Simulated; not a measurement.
**KSbO$_{3}$: energy from the work of forces and stress**

```
K Sb O
1.0
     2.68049    1.54758    6.07046
    -2.68049    1.54758    6.07046
     0.00000   -3.09517    6.07046
K Sb O
2 2 6
Direct
  0.64400 0.64400 0.64400
  0.35600 0.35600 0.35600
  0.83900 0.83900 0.83900
  0.16100 0.16100 0.16100
  0.77000 0.09000 0.48000
  0.09000 0.48000 0.77000
  0.48000 0.77000 0.09000
  0.23000 0.91000 0.52000
  0.91000 0.52000 0.23000
  0.52000 0.23000 0.91000
```

The calculation used an electronic-structure code, DFT r2SCAN, scalar-relativistic, plane waves, PAW.

Settings: cutoff 500 eV, Γ-centred mesh 6×6×6 on the computed 10-atom cell, Gaussian smearing of 0.02 eV; no spin polarisation.

At the start the stress (GPa, compression positive, xx yy zz yz xz xy) is -0.30 -0.30 7.80 0.00 0.00 0.00 and the forces (eV/Å) are K1 (0.00, 0.00, 0.47); K2 (0.00, 0.00, -0.47); Sb3 (0.00, 0.00, 0.90); Sb4 (0.00, 0.00, -0.90); O5 (1.49, 1.62, -0.98); O6 (0.66, -2.10, -0.98); O7 (-2.15, 0.48, -0.98); O8 (-1.49, -1.62, 0.98); O9 (-0.66, 2.10, 0.98); O10 (2.15, -0.48, 0.98). Each variant moves atoms by u and then strains the cell by ε, so an atom ends at (r + u)(1 + ε); shears are tensor components, each standing twice in ε. The starting volume is 151.09 Å³.

Variant 1: no strain, moves (Å) O8 (-0.003, 0.034, 0.030). There the stress is -0.35 -0.31 7.57 -0.39 -0.08 -0.23 GPa and the forces (eV/Å) are K1 (0.04, -0.01, 0.49); K2 (0.00, 0.01, -0.49); Sb3 (0.01, 0.05, 1.04); Sb4 (0.02, 0.08, -0.85); O5 (1.56, 1.62, -0.91); O6 (0.61, -2.02, -0.91); O7 (-2.15, 0.49, -0.99); O8 (-1.55, -1.99, 0.72); O9 (-0.70, 2.15, 0.95); O10 (2.16, -0.39, 0.95).

Variant 2: no strain, moves (Å) K1 (0.130, 0.030, 0.181). There the stress is -0.79 -0.67 7.36 -0.10 -0.21 0.30 GPa and the forces (eV/Å) are K1 (-0.37, -0.12, -0.44); K2 (0.15, 0.05, -0.53); Sb3 (-0.01, 0.01, 1.43); Sb4 (0.05, -0.01, -0.59); O5 (1.47, 1.63, -1.08); O6 (0.70, -2.09, -1.01); O7 (-2.12, 0.48, -1.06); O8 (-1.23, -1.67, 1.19); O9 (-0.73, 2.02, 0.99); O10 (2.08, -0.31, 1.09).

Variant 3: no strain, moves (Å) O7 (-0.094, -0.031, 0.112). There the stress is 1.77 -0.01 9.10 -0.04 -1.62 -0.32 GPa and the forces (eV/Å) are K1 (-0.01, 0.00, 0.40); K2 (-0.06, 0.15, -0.37); Sb3 (-0.14, 0.20, 1.32); Sb4 (-0.83, -0.01, -0.15); O5 (1.43, 1.49, -1.08); O6 (0.41, -2.20, -1.07); O7 (-0.42, 0.38, -2.53); O8 (-1.66, -1.94, 1.22); O9 (-0.70, 2.10, 0.92); O10 (1.97, -0.17, 1.34).

Variant 4: strain (xx yy zz yz xz xy, %) -1.32 -1.32 -4.32 0.00 0.00 0.00, moves (Å) K1 (0.000, 0.000, 0.088); K2 (0.000, 0.000, -0.088); Sb3 (0.000, 0.000, -0.055); Sb4 (0.000, 0.000, 0.055); O5 (-0.011, 0.041, 0.024); O6 (0.041, -0.011, 0.024); O7 (-0.030, -0.030, 0.024); O8 (0.011, -0.041, -0.024); O9 (-0.041, 0.011, -0.024); O10 (0.030, 0.030, -0.024). There the stress is 9.98 9.98 20.79 0.00 0.00 0.00 GPa and the forces (eV/Å) are K1 (0.00, 0.00, 0.14); K2 (0.00, 0.00, -0.14); Sb3 (0.00, 0.00, 2.25); Sb4 (0.00, 0.00, -2.25); O5 (0.94, 1.63, -2.36); O6 (0.94, -1.63, -2.36); O7 (-1.88, 0.00, -2.36); O8 (-0.94, -1.63, 2.36); O9 (-0.94, 1.63, 2.36); O10 (1.88, 0.00, 2.36).

Estimate each change of free energy from forces and stresses by the trapezoid rule along the path (r + tu)(1 + tε), t from 0 to 1, and compare with the computed change.

The derivative of the energy along the path is −F·u(1 + tε) for the atoms and −V σ(1 + tε)⁻¹ : ε for the cell, with F, σ and V taken at t (σ positive in compression; 1 eV/Å³ = 160.2 GPa). Averaging t = 0 and t = 1 gives, in meV per atom:
| variant | work on atoms | work on cell | sum | computed |
| --- | --- | --- | --- | --- |
| 1 | 3.2 | 0.0 | 3.2 | 3.2 |
| 2 | 2.3 | 0.0 | 2.3 | 2.7 |
| 3 | 8.9 | 0.0 | 8.9 | 7.6 |
| 4 | 2.9 | 68.6 | 71.5 | 69.9 |

The rule is exact for a quadratic energy surface and overshoots a term ct³ by c/2, so the difference between the last two columns measures the net anharmonic part along the path (terms of opposite sign can cancel, and the finite basis adds a little): 1 to 18 % here.

Cost: 5 runs of about 24 core-minutes in all, on Arm Neoverse N1 (shared hosts).